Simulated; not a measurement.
## CsO under changes of volume

One of the cells (28.211 Å³/atom); the others are scaled copies at fixed shape and fractional positions:

```
Cs O
1.0
     2.03751   -6.22326    0.00000
     2.03751    6.22326    0.00000
     0.00000    0.00000    4.44976
Cs O
2 2
Direct
  0.37494 0.62506 0.25000
  0.62506 0.37494 0.75000
  0.11682 0.88318 0.25000
  0.88318 0.11682 0.75000
```

The cell comes from a database or a generator and needn't be the stable form of this composition.

| Item | Value |
| --- | --- |
| Program | unnamed code |
| Functional | PBE |
| Potentials or basis | built-in PAW |
| Cutoff | 420 eV (not typed: the program's choice for these potentials) |
| k mesh | 7 × 7 × 6 |
| Occupations | fermi-dirac, width 0.05 eV |
| Spin | no spin polarisation |

```csv
volume (Å³/atom),energy over the lowest point (meV/atom),pressure (GPa),largest force (eV/Å)
26.519,0.00,-0.3,0.064
27.083,2.09,-0.6,0.064
27.647,5.28,-0.9,0.063
28.211,9.44,-1.2,0.062
28.776,14.50,-1.4,0.060
29.340,20.26,-1.6,0.058
29.904,?,?,?
```

Question: What does the run at 29.904 Å³/atom give?

Answer: Energy over the lowest point 26.69 meV/atom; pressure -1.8 GPa; largest force 0.057 eV/Å.

Worked out: A Birch-Murnaghan fit of order 3 (a polynomial in V^(-2/3)) to the other rows has its minimum at 25.91 Å³/atom, just outside them, with B0 = V·E''(V) = 19.0 GPa and B' = 5.0 at fixed shape and positions, which overstates the stiffness. It gives 26.69 meV/atom at 29.904 Å³/atom, against the run's 26.69, and -dE/dV = -1.9 GPa, against -1.8.

Energies are extrapolated to zero smearing.

Cost: 7 timed runs behind this (PBE single point; inputs of 4 atoms) took 9 to 12 s of wall time each (median 9.2 s), on 2 threads of AMD EPYC (Zen 3). Launch command: `dft run input.yaml --threads 2 --pin off --max-ram 5120MiB --backend cpu --events-out ev --progress --plain --runs-dir out`. The hosts were shared with other jobs. The program was a development build.
